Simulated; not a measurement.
# ZrO2 (P2_1/c): band structure with PBE

Aim: the band structure of ZrO2 with PBE.

Program: an electronic-structure code. These are calculated values, not measurements. Logs are shortened: lines on timing, memory, paths and dates and some standing lists are left out, and cuts for length are marked.

**Measured values to compare with.**

“The Role of Oxygen Vacancies in Phase Transition and the Optical Absorption Properties within Nanocrystalline ZrO2”, 2024, pmc:11173411 quotes, for a bulk crystal of ZrO2: band gap 5.83 eV (direct).

The runs below are set against these values where they give the same quantity.

### 1 The crystal as given

Symmetry: P2_1/c, No. 14, monoclinic system. The conventional cell has a = 5.149 Å, b = 5.202 Å, c = 5.323 Å, α = 90.00°, β = 99.16°, γ = 90.00°. Around Zr (site symmetry 1) lie 7 O at 2.05 to 2.27 Å. O (site symmetry 1) is surrounded by 3 Zr at 2.05 to 2.16 Å. O (site symmetry 1) has 4 Zr at 2.15 to 2.27 Å as nearest neighbours.

### 2 Band structure, PBE

Contents of input.yaml:

```yaml
crystal:
  lattice:
    - [5.1487, 0.0, 0.0]
    - [0.0, 5.2023, 0.0]
    - [-0.8477618041, 0.0, 5.2551587544]
  atoms:
    - { symbol: Zr, position: [0.2762, 0.4603, 0.709] }
    - { symbol: Zr, position: [0.7238, 0.9603, 0.791] }
    - { symbol: Zr, position: [0.7238, 0.5397, 0.291] }
    - { symbol: Zr, position: [0.2762, 0.0397, 0.209] }
    - { symbol: O, position: [0.0694, 0.1685, 0.8463] }
    - { symbol: O, position: [0.9306, 0.6685, 0.6537] }
    - { symbol: O, position: [0.9306, 0.8315, 0.1537] }
    - { symbol: O, position: [0.0694, 0.3315, 0.3463] }
    - { symbol: O, position: [0.449, 0.7441, 0.9792] }
    - { symbol: O, position: [0.551, 0.2441, 0.5208] }
    - { symbol: O, position: [0.551, 0.2559, 0.0208] }
    - { symbol: O, position: [0.449, 0.7559, 0.4792] }
hamiltonian:
  xc: pbe
  pseudopotentials: { kind: paw }
kpoints:
  mp_grid: { grid: [4, 4, 4] }
  band_path:
    path:
      - [[0.0, 0.0, 0.0], [0.0, 0.0, 0.5], [-0.433986103, 0.0, 0.5714582014], [-0.5, 0.0, 0.5], [-0.5, 0.5, 0.5], [-0.566013897, 0.5, 0.4285417986], [-0.5, 0.5, 0.0], [-0.5, 0.0, 0.0], [-0.566013897, 0.0, 0.4285417986]]
      - [[-0.433986103, 0.5, 0.5714582014], [0.0, 0.5, 0.5], [0.0, 0.5, 0.0]]
      - [[0.0, 0.0, 0.5], [0.0, 0.5, 0.5]]
    npoints: 10
scf:
  occupations: { method: fermi_dirac, width: 0.05 }
  n_extra_bands: 30
output:
  forces: true
  stress: true
  eigenvalues: true
  fatbands: true
```

Potentials or basis: built-in PAW.

Launch:

```bash
dft run input.yaml --threads 4 --pin off --max-ram 11264MiB --backend cpu --events-out ev --progress --plain --runs-dir out
```

Output:

```text
Warning: RAYON_NUM_THREADS=4 ignored (pool sized by the plan → 4); use --threads N
scf.n_extra_bands = 30 over 48 filled bands (N_el = 96.0): the run solves 78 bands
Engine: dft, aarch64-unknown-linux-gnu
Pseudopotentials: kind: paw
Pseudopotential: Zr, paw, valence charge 12, recommended cutoff 420 eV (normal), Zr.paw
Pseudopotential: O, paw, valence charge 6, recommended cutoff 420 eV (normal), O.paw
Functional definition: PBE
  parameter kappa = 0.804
  parameter beta = 0.06672455060314922
  exchange = pbe_x(kappa = kappa, mu = beta*pi^2/3)
  correlation = pbe_c(beta = beta)
Crystal: 12 atoms, lattice volume = 140.760 Å³
Basis set: ecut = 420 eV, 2755 PW (Γ), exchange–correlation on 72×72×72 points (8 copies of the dense FFT grid, shifted against one another)
Bands: 78, of which v1, the nominal top of the filled ones, is band 48 counted from 1 (47 counted from 0)
Symmetry: 4 space group operations
Space group: P21/c (ITA 14), of the structure as read, at distance tolerance 5.2e-5 Å
k-points: 30 of 64
Non-local potential: Zr, projectors of the file, l = 0: 3, l = 1: 2, l = 2: 2, l = 3: 2
Non-local potential: O, projectors of the file, l = 0: 2, l = 1: 2, l = 2: 1
PAW form: soft (Blöchl's): semilocal exchange-correlation on the pseudo side does not see the compensation charge
PAW one-centre angular grid: Zr, 590 points (default); XC on 64 Gauss nodes
PAW one-centre angular grid: O, 110 points (default); XC on 64 Gauss nodes
Initial density: superposition of atomic densities (neutral atoms: chi_scale 0, normalization atom), corrected by the library's trained network
Initial wavefunctions: pseudopotential atomic-orbital guess
Functional: x = pbe(κ = 0.804, μ = 0.2195149727645171), c = pbe(β = 0.06672455060314922)
SCF iter   1: F=—  HF=-21296.074005 eV  |F-HF|=—  |Δ(HF+E_count)|=         —  Δρ=3.53e-3  dr2=5.92e-3  ethr=1.77e-3  ⟨swp⟩=5.1  Hψ=9316  notcnv=0  defer=365
preconditioner: auto → Resta (q_TF=auto, 2.560 Å⁻¹)  ε∞=3.2  [insulator: Δε(μ)=3.680 eV  Ē_g=20.002 eV  σ=0.050 eV  W_gap=1.00  n_scr=34 (ndim 8)  ℏωp=29.4 eV  f_vac=0.028  D(μ)=0.00/eV (n_scr^D=0)  ε∞_Penn≈3.2]
SCF iter   2: F=—  HF=-21296.074823 eV  |F-HF|=—  |Δ(HF+E_count)|=   8.18e-4  Δρ=1.84e-3  dr2=1.25e-3  ethr=6.17e-6  ⟨swp⟩=2.0  Hψ=4078  notcnv=0  defer=476
SCF iter   3: F=—  HF=-21296.075652 eV  |F-HF|=—  |Δ(HF+E_count)|=   8.29e-4  Δρ=8.29e-4  dr2=3.24e-4  ethr=1.30e-6  ⟨swp⟩=2.0  Hψ=2362  notcnv=0  defer=476
SCF iter   4: F=—  HF=-21296.075974 eV  |F-HF|=—  |Δ(HF+E_count)|=   3.22e-4  Δρ=9.90e-5  dr2=9.01e-6  ethr=3.37e-7  ⟨swp⟩=2.2  Hψ=2669  notcnv=0  defer=476
SCF iter   5: F=—  HF=-21296.075945 eV  |F-HF|=—  |Δ(HF+E_count)|=   2.94e-5  Δρ=7.13e-5  dr2=5.43e-6  ethr=9.38e-9  ⟨swp⟩=2.0  Hψ=2839  notcnv=0  defer=476
SCF iter   6: F=—  HF=-21296.075944 eV  |F-HF|=—  |Δ(HF+E_count)|=   2.49e-7  Δρ=1.23e-5  dr2=1.92e-7  ethr=5.65e-9  ⟨swp⟩=2.0  Hψ=2461  notcnv=0  defer=476
SCF iter   7: F=-21296.075945 eV  HF=-21296.075945 eV  |F-HF|=1.77e-8  |Δ(HF+E_count)|=   2.19e-7  Δρ=3.18e-6  dr2=1.16e-8  ethr=1.04e-10  ⟨swp⟩=10.2  Hψ=10697  notcnv=0
SCF 1 converged in 7 iterations: F = -21296.075945 eV  dr2 = 1.16e-8
NSCF: frozen V_eff on 113 k-points
SCF converged after 7 iterations
Free energy (F): -21296.075945 eV
Harris-Foulkes:  -21296.075945 eV  (|F-HF|=1.77e-8)
Internal energy: -21296.075945 eV  (E = F + TS)
E sigma→0 (E₀):  -21296.075945 eV
Fermi energy:    12.370856 eV
--- Per-component energies (eV) ---
  E_band       = -362.546753
  E_kinetic    = 2751.793230
  E_local      = -5081.027296  (includes V_loc(G=0)·N_el)
  E_nonlocal   = 685.718585
  E_hartree    = 1706.088284
  E_xc         = -1247.475168
  E_vxc        = -1530.684257  (∫ρ·V_xc dr)
  E_paw        = -13076.003231  (= ΣΔE_a)
  E_vpaw       = -600.546624  (= ΣTr[D̂ρ^β])
  E_aug_tail   = 0.019943  (compensation charges beyond the density's cutoff)
  E_ewald      = -7035.190292
  E_smearing   = -0.000000  (= −TS)
  E_closure    = -0.000000  (closes the sum)
  Σ components = -21296.075945   (vs F -21296.075945, Δ=0.00e0)
--- Forces (eV/Å), atoms counted from 1 ---
  atom   1  Zr     0.00151232    -0.11113188     0.08360335
  atom   2  Zr    -0.00151232    -0.11113188    -0.08360335
  atom   3  Zr    -0.00151232     0.11113188    -0.08360335
  atom   4  Zr     0.00151232     0.11113188     0.08360335
  atom   5  O     -0.04976887     0.01127662    -0.07627621
  atom   6  O      0.04976887     0.01127662     0.07627621
  atom   7  O      0.04976887    -0.01127662     0.07627621
  atom   8  O     -0.04976887    -0.01127662    -0.07627621
  atom   9  O     -0.03205396    -0.11193013    -0.03163685
  atom  10  O      0.03205396    -0.11193013     0.03163685
  atom  11  O      0.03205396     0.11193013     0.03163685
  atom  12  O     -0.03205396     0.11193013    -0.03163685
  max |Σ_I F_I| component: 2.78e-17 eV/Å
--- Stress (GPa, compression-positive) ---
        4.790434       0.000000      -0.342345
        0.000000       5.277655       0.000000
       -0.342346       0.000000       4.679205
  P = ⅓ Tr σ = 4.9158 GPa (49.158 kbar)
--- Band table (eV; the first three rows and the last of 30) ---
  k-point 0: bands = ["-37.0017", "-36.9398", "-36.9315", "-36.9314", "-15.6521", "-15.5924", "-15.5845", "-15.2419", "-15.1592", "-15.1026", "-15.0444", "-15.0121", "-14.9747", "-14.9405", "-14.8990", "-14.8224", "-7.0898", "-6.1141", "-5.9509", "-5.8598", "-5.2915", "-5.2137", "-5.0010", "-4.8969", "5.5040", "5.5081", "5.9611", "6.1084", "6.1112", "6.4594", "7.3044", "7.4624", "7.7360", "7.9304", "7.9832", "8.0420", "8.6405", "8.6847", "8.7334", "8.7794", "8.8887", "9.3322", "9.4251", "9.7110", "9.9315", "10.0267", "10.3111", "10.5255", "14.5626", "14.9054", "15.1821", "15.4521", "15.5348", "15.9325", "16.0276", "16.3364", "16.3863", "16.9143", "16.9967", "17.0581", "17.3381", "17.4907", "17.8531", "18.5934", "18.6126", "18.9238", "19.6630", "19.8510", "20.2801", "22.5849", "22.8683", "22.9813", "23.7951", "23.9917", "24.9402", "25.0579", "25.3289", "25.5348"]
  k-point 1: bands = ["-36.9925", "-36.9481", "-36.9322", "-36.9317", "-15.5948", "-15.5385", "-15.4960", "-15.3009", "-15.2473", "-15.0556", "-15.0542", "-15.0340", "-14.9841", "-14.9417", "-14.9125", "-14.9070", "-6.8488", "-6.0435", "-5.9240", "-5.8535", "-5.3642", "-5.2942", "-5.1284", "-4.9672", "5.6517", "5.7981", "6.0832", "6.2553", "6.4909", "6.6791", "7.1066", "7.3680", "7.4401", "7.8505", "7.9543", "8.1337", "8.2818", "8.4886", "8.6015", "8.8237", "9.0369", "9.1260", "9.3365", "9.5992", "9.8951", "9.9600", "10.1421", "10.2911", "14.6312", "14.9297", "14.9493", "15.3624", "15.8433", "15.9410", "16.2900", "16.3360", "16.5534", "16.6232", "17.0895", "17.4477", "17.6132", "17.8185", "17.8935", "18.5431", "18.5653", "19.0478", "19.3561", "19.9032", "20.1393", "21.3584", "23.0934", "23.4828", "23.9894", "24.1486", "24.6964", "25.4104", "25.4782", "25.7690"]
  k-point 2: bands = ["-36.9701", "-36.9701", "-36.9321", "-36.9321", "-15.4449", "-15.4449", "-15.4193", "-15.4193", "-15.2477", "-15.2477", "-15.0156", "-15.0156", "-14.9917", "-14.9917", "-14.9341", "-14.9341", "-6.2873", "-6.2873", "-5.9130", "-5.9130", "-5.3339", "-5.3339", "-5.1808", "-5.1808", "6.0151", "6.0151", "6.4560", "6.4560", "6.7792", "6.7792", "7.1138", "7.1138", "7.4763", "7.4763", "7.7585", "7.7585", "8.1997", "8.1997", "8.7032", "8.7032", "9.0298", "9.0298", "9.4945", "9.4945", "9.7728", "9.7728", "10.0672", "10.0672", "14.7873", "14.7873", "15.0696", "15.0696", "15.9890", "15.9890", "16.4748", "16.4748", "16.5804", "16.5804", "17.2917", "17.2917", "18.0862", "18.0862", "18.4204", "18.4204", "18.6793", "18.6793", "19.7326", "19.7326", "20.0730", "20.0730", "23.4947", "23.4947", "24.2285", "24.2285", "24.8901", "24.8901", "25.9927", "25.9927"]
  k-point 29: bands = ["-36.9589", "-36.9589", "-36.9431", "-36.9431", "-15.6117", "-15.6117", "-15.5619", "-15.5619", "-15.0399", "-15.0399", "-14.9720", "-14.9720", "-14.9591", "-14.9591", "-14.8840", "-14.8840", "-6.4000", "-6.4000", "-6.1560", "-6.1560", "-5.1232", "-5.1232", "-5.0188", "-5.0188", "6.2433", "6.2433", "6.5316", "6.5316", "6.7054", "6.7054", "7.0701", "7.0701", "7.8239", "7.8239", "7.9212", "7.9212", "8.3015", "8.3015", "8.4194", "8.4194", "9.0422", "9.0422", "9.3233", "9.3233", "9.5253", "9.5253", "9.8333", "9.8333", "14.6278", "14.6278", "15.1556", "15.1556", "15.5659", "15.5659", "15.8562", "15.8562", "16.6819", "16.6819", "16.7413", "16.7413", "17.8712", "17.8712", "18.8818", "18.8818", "19.4280", "19.4280", "19.8784", "19.8784", "21.3370", "21.3370", "21.7152", "21.7152", "23.5157", "23.5157", "23.9104", "23.9104", "26.9561", "26.9561"]
```

Wall time 38 s (4 threads of Arm Neoverse N1, shared host); peak memory 0.88 GiB.

What came out:

- Free energy: -21296.0759 eV
- Pressure: 4.9 GPa
- Largest force: 0.139 eV/Å
- Band gap on the k mesh: 3.67 eV, indirect (least direct gap 3.74 eV)
- Band gap along the path: 3.67 eV, indirect (least direct gap 3.72 eV)

Forces in eV/Å, atoms in the order of the input:
```
Zr   0.002 -0.111  0.084
Zr  -0.002 -0.111 -0.084
Zr  -0.002  0.111 -0.084
Zr   0.002  0.111  0.084
O   -0.050  0.011 -0.076
O    0.050  0.011  0.076
O    0.050 -0.011  0.076
O   -0.050 -0.011 -0.076
O   -0.032 -0.112 -0.032
O    0.032 -0.112  0.032
O    0.032  0.112  0.032
O   -0.032  0.112 -0.032
```

Stress tensor (GPa, compression positive):
```
 4.79  0.00 -0.34
 0.00  5.28  0.00
-0.34  0.00  4.68
```

Levels at the corners of the path, in eV from the valence-band top:
| point | band 44 | band 45 | band 46 | band 47 | band 48 | band 49 | band 50 | band 51 | band 52 | band 53 |
| --- | --- | --- | --- | --- | --- | --- | --- | --- | --- | --- |
| Γ | -0.81 | -0.59 | -0.50 | -0.21 | 0.00 | 4.04 | 4.38 | 4.66 | 4.93 | 5.01 |
| Y | -1.03 | -0.75 | -0.75 | -0.46 | -0.46 | 4.26 | 4.26 | 4.54 | 4.54 | 5.46 |
| H | -1.08 | -0.99 | -0.72 | -0.62 | -0.33 | 3.80 | 3.96 | 4.84 | 4.90 | 5.03 |
| C | -1.22 | -0.93 | -0.93 | -0.47 | -0.47 | 3.86 | 3.86 | 4.90 | 4.90 | 5.12 |
| E | -1.20 | -1.00 | -1.00 | -0.69 | -0.69 | 4.10 | 4.10 | 4.63 | 4.63 | 5.04 |
| M1 | -1.25 | -0.99 | -0.99 | -0.67 | -0.67 | 4.11 | 4.11 | 4.66 | 4.66 | 5.02 |
| A | -1.36 | -0.93 | -0.93 | -0.56 | -0.56 | 4.30 | 4.30 | 4.63 | 4.63 | 5.40 |
| X | -0.87 | -0.71 | -0.55 | -0.41 | -0.07 | 3.67 | 4.54 | 4.58 | 4.76 | 5.18 |
| H1 | -1.08 | -0.99 | -0.72 | -0.62 | -0.33 | 3.80 | 3.96 | 4.84 | 4.90 | 5.03 |
| M | -1.25 | -0.99 | -0.99 | -0.67 | -0.67 | 4.11 | 4.11 | 4.66 | 4.66 | 5.02 |
| D | -0.89 | -0.88 | -0.88 | -0.64 | -0.64 | 4.37 | 4.37 | 4.52 | 4.52 | 5.19 |
| Z | -1.03 | -0.82 | -0.82 | -0.43 | -0.43 | 4.52 | 4.52 | 4.90 | 4.90 | 5.26 |
| Y | -1.03 | -0.75 | -0.75 | -0.46 | -0.46 | 4.26 | 4.26 | 4.54 | 4.54 | 5.46 |
| D | -0.89 | -0.88 | -0.88 | -0.64 | -0.64 | 4.37 | 4.37 | 4.52 | 4.52 | 5.19 |

Caveat: the pressure holds a Pulay correction of +0.7 GPa for the finite cutoff.

### 3 Against experiment

Step 2. Measured gap of ZrO2: 5.83 eV (direct; quoted in “The Role of Oxygen Vacancies in Phase Transition and the Optical Absorption Properties within Nanocrystalline ZrO2”, 2024, pmc:11173411). This calculation gives 3.67 eV (-2.16 eV). Spin-orbit coupling on Zr is left out. The value is that of PBE, without temperature or zero-point motion. Semilocal functionals fall short of measured gaps as a rule.
